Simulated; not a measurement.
# What moves the pressure of CuCl?

```
CELL_PARAMETERS angstrom
0.00000 2.71010 2.71010
2.71010 0.00000 2.71010
2.71010 2.71010 0.00000
ATOMIC_POSITIONS crystal
Cu 0.00000 0.00000 0.00000
Cl 0.75000 0.75000 0.75000
```

Atom numbers follow the list: Cu1, Cl2.

The cell is COD entry 9013925, as deposited and not checked against the literature; nothing was relaxed.

Computed with DFT, PBE, all-electron LAPW, scalar-relativistic.

Numerical set-up: a Γ-centred 13×13×13 k mesh, Fermi–Dirac smearing of 0.05 eV, basis error target 0.25 meV/atom, no spin polarisation.

In this reference run the pressure is 0.1 GPa (positive in compression). Each change below is made alone, on the same k mesh, with fractional coordinates held unless an atom is moved; x, y and z are the Cartesian axes.

(1) Order the changes by the shift of the pressure, most negative first.
A. atom 1 (Cu) moved by (0.1200, 0.0000, 0.0000) Å
B. volume scaled by 1.03
C. equal xy, yz and zx engineering shear strains of +1.5 %
D. volume scaled by 0.97

Results:

(1) B (-1.4 GPa), C (+0.1 GPa), A (+0.4 GPa), D (+1.6 GPa).

Run times: 5 timed runs behind this (inputs of 2 atoms) took 41 s to 3 min of wall time each (median 48 s), on one thread (processor not recorded). Launch command of the longest: `dft run input.yaml --threads 1 --pin off --max-ram 2048MiB --backend cpu --events-out ev --progress --plain --runs-dir out`. The program was a development build.
